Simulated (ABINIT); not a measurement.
Write the native input for ABINIT 10.8.3 (patched build) that does the following.

| Item | Value |
| --- | --- |
| Task | single point |
| Functional | PBE |
| Potentials or basis | JTH PAW PBE v2.0 |
| Cutoff | 599 eV |
| k mesh | 8 × 8 × 8 |
| Occupations | fermi-dirac, width 0.05 eV |
| Spin | no spin polarisation |
| Fine-grid cutoff | 1197.3 eV |
| Exchange and correlation inside the PAW spheres | full angular mesh (pawxcdev 0, this build's default; the released program takes 1) |

CdAu:

```
Au Cd
1.0
     3.32000    0.00000    0.00000
     0.00000    3.32000    0.00000
     0.00000    0.00000    3.32000
Au Cd
1 1
Direct
  0.00000 0.00000 0.00000
  0.50000 0.50000 0.50000
```

One way to write it, as run:

run.abi

```
pp_dirpath "./"
pseudos "Au.GGA_PBE-JTH.xml, Cd.GGA_PBE-JTH.xml"

acell 3*1.0 Angstrom
rprim
     3.3200000000     0.0000000000     0.0000000000
     0.0000000000     3.3200000000     0.0000000000
     0.0000000000     0.0000000000     3.3200000000
ntypat 2
znucl 79 48
natom 2
typat 1 2
xred
     0.0000000000     0.0000000000     0.0000000000
     0.5000000000     0.5000000000     0.5000000000

ecut 22.0
pawecutdg 44.0

kptopt 1
ngkpt 8 8 8
nshiftk 1
shiftk 0.0 0.0 0.0

ixc 11

nband 16
occopt 3
tsmear 0.05 eV

nstep 100
tolvrs 1.0e-9

iomode 3
prtwf 0
prtden 0
prteig 0
prtebands 0
enunit 1
```

Potentials or basis: JTH PAW PBE v2.0.

The run is started by

```bash
$ abinit run.abi > log 2>&1
```

It gave:

* Pressure: 6.6 GPa
* Band gap on the k mesh: none (metal or under the smearing width)
* Valence electrons inside the program's atomic spheres: Au 9.49; Cd 10.51

Wall time 33 s on 1 thread of Arm Neoverse V2, on a shared host, peak memory 0.13 GiB.
